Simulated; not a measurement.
Runs of the program on EuSi2Pd2. It takes space group I4/mmm (No. 139, tetragonal). Conventional cell: a = 4.237 Å, b = 4.237 Å, c = 9.953 Å, α = 90.00°, β = 90.00°, γ = 90.00°. Eu (site symmetry 4/mmm) has 8 Si at 3.23 Å and 8 Pd at 3.27 Å as nearest neighbours. Around Pd (site symmetry -4m2) lie 4 Si at 2.47 Å. Si (site symmetry 4mm) has 1 Si at 2.42 Å and 4 Pd at 2.47 Å as nearest neighbours. The cell is a database's computed one.

```tsv
spin	fixed moment (μB)	pressure (GPa)	moment (μB)	largest force (eV/Å)
collinear, ferromagnetic start	3.5	-2.7	3.50	0.01
collinear, program default start	0.0	(b)	0.00	0.15
collinear, ferromagnetic start	7.0	-3.8	7.00	0.11
collinear, ferromagnetic start	10.5	-0.5	10.50	0.36
collinear, ferromagnetic start	8.8	-2.7	8.80	0.14
collinear, ferromagnetic start	1.8	-4.8	1.80	0.02
collinear, ferromagnetic start	5.2	(a)	5.20	0.02
collinear, ferromagnetic start	14.0	12.9	14.00	0.03
```

Alike in all rows: task single point; level PBEsol; potentials or basis built-in PAW; cell as given; k mesh 7 × 7 × 7; cutoff (eV) 420; smearing fermi-dirac 0.05 eV.

Estimate the missing entries.

(a) -3.7; (b) -7.0.

Caveats: the total moment is fixed, so each spin has its own Fermi level; the PAW data sets come from PBE, with cores solved anew for the run's functional, which leaves a small shift of forces and pressure; the thresholds are loose for stress.

Time and hardware: 8 timed runs behind this (PBEsol single point; inputs of 5 atoms) took 7.3 to 60 s of wall time each (median 8.6 s), on 2 threads of Intel Xeon 6975P-C (Granite Rapids). Launch command: `dft run input.yaml --threads 2 --pin off --max-ram 5632MiB --backend cpu --events-out ev --progress --plain --runs-dir out`. The hosts were shared, so the times are rough. The program was a development build.
